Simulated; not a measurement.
The system is InP.

```
In P
1.0
     0.00000    2.93050    2.93050
     2.93050    0.00000    2.93050
     2.93050    2.93050    0.00000
In P
1 1
Direct
  0.00000 0.00000 0.00000
  0.75000 0.75000 0.75000
```

Base run:

* Program: an electronic-structure code
* Functional: PBEsol
* Potentials or basis: all-electron LAPW, scalar-relativistic
* Cutoff: 245 eV (chosen from the basis error)
* Basis error allowed: 0.001 eV/atom
* k mesh: 8 × 8 × 8
* Occupations: fermi-dirac, width 0.05 eV
* Spin: no spin polarisation

Its results: band gap on the k mesh 0.61 eV, direct; pressure 0.6 GPa.

Q: After a change of settings the same cell gave: band gap on the k mesh 1.16 eV, direct; pressure 1.7 GPa. Which change was it?
A. potentials or basis from all-electron LAPW, scalar-relativistic to all-electron PAW datasets made for the crystal
B. potentials or basis from all-electron LAPW, scalar-relativistic to all-electron LAPW, inner shells corrected to Dirac's equation
C. functional from PBEsol to r2SCAN

A: C.

r2SCAN gives the wider gap, since meta-GGAs in the generalised Kohn-Sham scheme recover part of the derivative discontinuity.

Caveats: spin-orbit coupling is left out, which moves the levels of the heavy elements.

The runs don't all hold the same shells in valence.

Wall time of the runs with 2 atoms in the input: PBEsol band structure (4 runs), 19 to 21 s each on one thread of Arm Neoverse V1; r2SCAN band structure, 33 s on one thread of Arm Neoverse N1. Each time covers all that its run computed. The hosts were shared, so the times are rough. The program was a development build.
